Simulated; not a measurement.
# TiRh (Pm-3m): a series of runs

One crystal, TiRh, is run at these levels: PBE; tasks: single point.

Everything below comes from runs of the program. Logs are shortened: lines on timing, memory, paths and dates and some standing lists are left out, and cuts for length are marked.

## 1. The crystal as given

The structure is cubic, space group Pm-3m (No. 221). Conventional cell: a = 3.115 Å, b = 3.115 Å, c = 3.115 Å, α = 90.00°, β = 90.00°, γ = 90.00°. Around Rh (site symmetry m-3m) lie 8 Ti at 2.70 Å. Ti (site symmetry m-3m) has 8 Rh at 2.70 Å as nearest neighbours.

The cell comes from a database or a generator and needn't be the stable form of this composition.

## 2. Single point, PBE

The input, input.yaml:

```yaml
crystal:
  lattice:
    - [3.115202, 0.0, 0.0]
    - [0.0, 3.115202, 0.0]
    - [0.0, 0.0, 3.115202]
  atoms:
    - { symbol: Rh, position: [0.0, 0.0, 0.0] }
    - { symbol: Ti, position: [0.5, 0.5, 0.5] }
hamiltonian:
  xc: pbe
  pseudopotentials: { kind: paw }
kpoints:
  mp_grid: { grid: [9, 9, 9] }
scf:
  occupations: { method: gaussian, width: 0.028 }
output:
  forces: true
  stress: true
  eigenvalues: true
  write_density: true
  write_potential: true
  elf: true
  volumetric_format: npy
```

Potentials or basis: built-in PAW.

Run with:

```sh
> dft run input.yaml --threads 2 --pin off --max-ram 5632MiB --backend cpu --events-out ev --progress --plain --runs-dir out
```

Standard output:

```text
Warning: RAYON_NUM_THREADS=2 ignored (pool sized by the plan → 2); use --threads N
Engine: dft, x86_64-unknown-linux-gnu
Pseudopotentials: kind: paw
Pseudopotential: Rh, paw, valence charge 17, recommended cutoff 420 eV (normal), Rh.paw
Pseudopotential: Ti, paw, valence charge 12, recommended cutoff 420 eV (normal), Ti.paw
Functional definition: PBE
  parameter kappa = 0.804
  parameter beta = 0.06672455060314922
  exchange = pbe_x(kappa = kappa, mu = beta*pi^2/3)
  correlation = pbe_c(beta = beta)
Crystal: 2 atoms, lattice volume = 30.231 Å³
Basis set: ecut = 420 eV, 619 PW (Γ), exchange–correlation on 48×48×48 points (8 copies of the dense FFT grid, shifted against one another)
Bands: 19, of which v1, the nominal top of the filled ones, is band 15 counted from 1 (14 counted from 0)
Symmetry: 48 space group operations
Space group: Pm-3m (ITA 221), of the structure as read, at distance tolerance 3.1e-5 Å
k-points: 35 of 729
Non-local potential: Rh, projectors of the file, l = 0: 3, l = 1: 2, l = 2: 2, l = 3: 1
Non-local potential: Ti, projectors of the file, l = 0: 3, l = 1: 2, l = 2: 3, l = 3: 1
PAW form: soft (Blöchl's): semilocal exchange-correlation on the pseudo side does not see the compensation charge
PAW one-centre angular grid: Rh, 590 points (default); XC on 64 Gauss nodes
PAW one-centre angular grid: Ti, 590 points (default); XC on 64 Gauss nodes
Initial density: superposition of atomic densities (neutral atoms: chi_scale 0, normalization atom), corrected by the library's trained network
Initial wavefunctions: pseudopotential atomic-orbital guess
Functional: x = pbe(κ = 0.804, μ = 0.2195149727645171), c = pbe(β = 0.06672455060314922)
SCF iter   1: F=—  HF=-8903.986502 eV  |F-HF|=—  |Δ(HF+E_count)|=         —  Δρ=2.66e-3  dr2=7.62e-4  ethr=1.77e-3  ⟨swp⟩=4.7  Hψ=2665  notcnv=0
preconditioner: auto → none  [metal: Δε(μ)=0.002 eV  Ē_g=4.529 eV  σ=0.028 eV  W_gap=0.03  n_scr=6 (ndim 8)  ℏωp=24.4 eV  f_vac=0.000  D(μ)=8.02/eV (n_scr^D=170)  sad-step TF]
SCF iter   2: F=—  HF=-8903.987130 eV  |F-HF|=—  |Δ(HF+E_count)|=   6.28e-4  Δρ=1.51e-3  dr2=3.25e-4  ethr=2.63e-6  ⟨swp⟩=2.1  Hψ=1210  notcnv=0
SCF iter   3: F=—  HF=-8903.987123 eV  |F-HF|=—  |Δ(HF+E_count)|=   7.38e-6  Δρ=8.16e-5  dr2=7.54e-7  ethr=1.12e-6  ⟨swp⟩=1.6  Hψ=681  notcnv=0  defer=2
SCF iter   4: F=—  HF=-8903.987123 eV  |F-HF|=—  |Δ(HF+E_count)|=   3.28e-7  Δρ=3.22e-5  dr2=1.91e-7  ethr=2.60e-9  ⟨swp⟩=2.0  Hψ=1155  notcnv=0  defer=2
iter 5 did not close the SCF: its close was put off for the readings that it lacked (scf_convergence_deferred on its scf_iter line)
SCF iter   5: F=-8903.987123 eV  HF=-8903.987123 eV  |F-HF|=5.15e-8  |Δ(HF+E_count)|=   9.43e-9  Δρ=1.36e-5  dr2=6.04e-8  ethr=6.58e-10  ⟨swp⟩=2.0  Hψ=1085  notcnv=0  defer=2
SCF iter   6: F=-8903.987123 eV  HF=-8903.987123 eV  |F-HF|=7.28e-10  |Δ(HF+E_count)|=   9.64e-9  Δρ=1.78e-6  dr2=9.00e-10  ethr=2.08e-10  ⟨swp⟩=6.1  Hψ=3502  notcnv=0
SCF 1 converged in 6 iterations: F = -8903.987123 eV  dr2 = 9.00e-10
SCF converged after 6 iterations
Free energy (F): -8903.987123 eV
Harris-Foulkes:  -8903.987123 eV  (|F-HF|=7.28e-10)
Internal energy: -8903.983989 eV  (E = F + TS)
E sigma→0 (E₀):  -8903.985556 eV
Entropy (-TS):   -0.003134 eV (-1.567 meV/atom)
Fermi energy:    18.369240 eV
--- Per-component energies (eV) ---
  E_band       = -265.610407
  E_kinetic    = 845.994653
  E_local      = -2493.342755  (includes V_loc(G=0)·N_el)
  E_nonlocal   = 361.734610
  E_hartree    = 931.478886
  E_xc         = -320.142076
  E_vxc        = -401.529124  (∫ρ·V_xc dr)
  E_paw        = -4634.098780  (= ΣΔE_a)
  E_vpaw       = -441.427798  (= ΣTr[D̂ρ^β])
  E_aug_tail   = 0.000990  (compensation charges beyond the density's cutoff)
  E_ewald      = -3595.609516
  E_smearing   = -0.003134  (= −TS)
  E_closure    = 0.000000  (closes the sum)
  Σ components = -8903.987123   (vs F -8903.987123, Δ=0.00e0)
--- Forces (eV/Å), atoms counted from 1 ---
  atom   1  Rh    -0.00000000     0.00000000     0.00000000
  atom   2  Ti     0.00000000    -0.00000000    -0.00000000
  max |Σ_I F_I| component: 1.95e-29 eV/Å
--- Stress (GPa, compression-positive) ---
       -0.862667       0.000000       0.000000
        0.000000      -0.862667       0.000000
        0.000000       0.000000      -0.862667
  P = ⅓ Tr σ = -0.8627 GPa (-8.627 kbar)
--- Band table (eV; the first three rows and the last of 35) ---
  k-point 0: bands = ["-60.5283", "-39.2438", "-28.3958", "-28.3958", "-28.3958", "-15.3880", "-15.3880", "-15.3880", "10.8670", "13.2131", "13.2131", "16.0095", "16.0095", "16.0095", "19.1062", "19.1062", "20.7462", "20.7462", "20.7462"]
  k-point 1: bands = ["-60.5277", "-39.2421", "-28.4047", "-28.3946", "-28.3946", "-15.4122", "-15.3875", "-15.3875", "11.1058", "13.3179", "13.3690", "15.9704", "15.9704", "16.0718", "18.9257", "19.1707", "20.3977", "20.3977", "20.6487"]
  k-point 2: bands = ["-60.5261", "-39.2378", "-28.4274", "-28.3918", "-28.3918", "-15.4731", "-15.3860", "-15.3860", "11.7761", "13.6146", "13.7836", "15.8774", "15.8774", "16.2416", "18.4396", "19.3092", "19.6833", "19.6833", "20.3908"]
  k-point 34: bands = ["-60.5129", "-39.1928", "-28.4608", "-28.4604", "-28.4604", "-15.5458", "-15.5458", "-15.5440", "14.2534", "14.3625", "14.3625", "16.3626", "16.3626", "16.4601", "17.7778", "17.7778", "20.6292", "20.6292", "25.5127"]
```

It took 0.71 s on 2 threads of Intel Xeon Platinum 8488C (Sapphire Rapids), shared host; peak memory 0.32 GiB.

Results:

```
Free energy            : -8903.9871 eV
Pressure               : -0.9 GPa
Band gap on the k mesh : none (metal or under the smearing width)
```

Levels at points of the mesh, in eV from the Fermi level:
| k point | band 10 | band 11 | band 12 | band 13 | band 14 | band 15 | band 16 | band 17 | band 18 | band 19 |
| --- | --- | --- | --- | --- | --- | --- | --- | --- | --- | --- |
| (0.00, 0.00, 0.00) | -5.16 | -5.16 | -2.36 | -2.36 | -2.36 | 0.74 | 0.74 | 2.38 | 2.38 | 2.38 |

## 3. Single point, PBE

Changes to input.yaml since step 2:

```diff
@@ -14,3 +14,3 @@
 scf:
-  occupations: { method: gaussian, width: 0.028 }
+  occupations: { method: gaussian, width: 0.025 }
 output:
```

Potentials or basis: built-in PAW.

Run with:

```sh
> dft run input.yaml --threads 2 --pin off --max-ram 5632MiB --backend cpu --events-out ev --progress --plain --runs-dir out
```

Standard output:

```text
Warning: RAYON_NUM_THREADS=2 ignored (pool sized by the plan → 2); use --threads N
[... 9 set-up lines as earlier in the session ...]
Crystal: 2 atoms, lattice volume = 30.231 Å³
Basis set: ecut = 420 eV, 619 PW (Γ), exchange–correlation on 48×48×48 points (8 copies of the dense FFT grid, shifted against one another)
[... 36 lines left out ...]
  E_vxc        = -401.529179  (∫ρ·V_xc dr)
  E_paw        = -4634.099046  (= ΣΔE_a)
  E_vpaw       = -441.428211  (= ΣTr[D̂ρ^β])
  E_aug_tail   = 0.000990  (compensation charges beyond the density's cutoff)
  E_ewald      = -3595.609516
  E_smearing   = -0.002770  (= −TS)
  E_closure    = 0.000000  (closes the sum)
  Σ components = -8903.986789   (vs F -8903.986789, Δ=0.00e0)
--- Forces (eV/Å), atoms counted from 1 ---
  atom   1  Rh    -0.00000000     0.00000000    -0.00000000
  atom   2  Ti     0.00000000    -0.00000000    -0.00000000
  max |Σ_I F_I| component: 2.38e-29 eV/Å
--- Stress (GPa, compression-positive) ---
       -0.862313       0.000000       0.000000
        0.000000      -0.862313       0.000000
        0.000000       0.000000      -0.862313
  P = ⅓ Tr σ = -0.8623 GPa (-8.623 kbar)
--- Band table (eV; the first three rows and the last of 35) ---
  k-point 0: bands = ["-60.5282", "-39.2438", "-28.3956", "-28.3956", "-28.3956", "-15.3881", "-15.3881", "-15.3881", "10.8670", "13.2131", "13.2131", "16.0096", "16.0096", "16.0096", "19.1062", "19.1062", "20.7462", "20.7462", "20.7462"]
  k-point 1: bands = ["-60.5276", "-39.2421", "-28.4046", "-28.3945", "-28.3945", "-15.4123", "-15.3875", "-15.3875", "11.1058", "13.3179", "13.3691", "15.9705", "15.9705", "16.0719", "18.9257", "19.1707", "20.3977", "20.3977", "20.6487"]
  k-point 2: bands = ["-60.5259", "-39.2378", "-28.4273", "-28.3917", "-28.3917", "-15.4731", "-15.3860", "-15.3860", "11.7761", "13.6147", "13.7836", "15.8775", "15.8775", "16.2417", "18.4396", "19.3092", "19.6833", "19.6833", "20.3908"]
  k-point 34: bands = ["-60.5127", "-39.1928", "-28.4607", "-28.4603", "-28.4603", "-15.5458", "-15.5458", "-15.5440", "14.2534", "14.3626", "14.3626", "16.3627", "16.3627", "16.4601", "17.7779", "17.7779", "20.6291", "20.6291", "25.5128"]
```

Wall time 0.75 s (2 threads of Intel Xeon Platinum 8488C (Sapphire Rapids), shared host); peak memory 0.32 GiB.

What came out:

| Item | Value |
| --- | --- |
| Free energy | -8903.9868 eV |
| Pressure | -0.9 GPa |
| Band gap on the k mesh | none (metal or under the smearing width) |
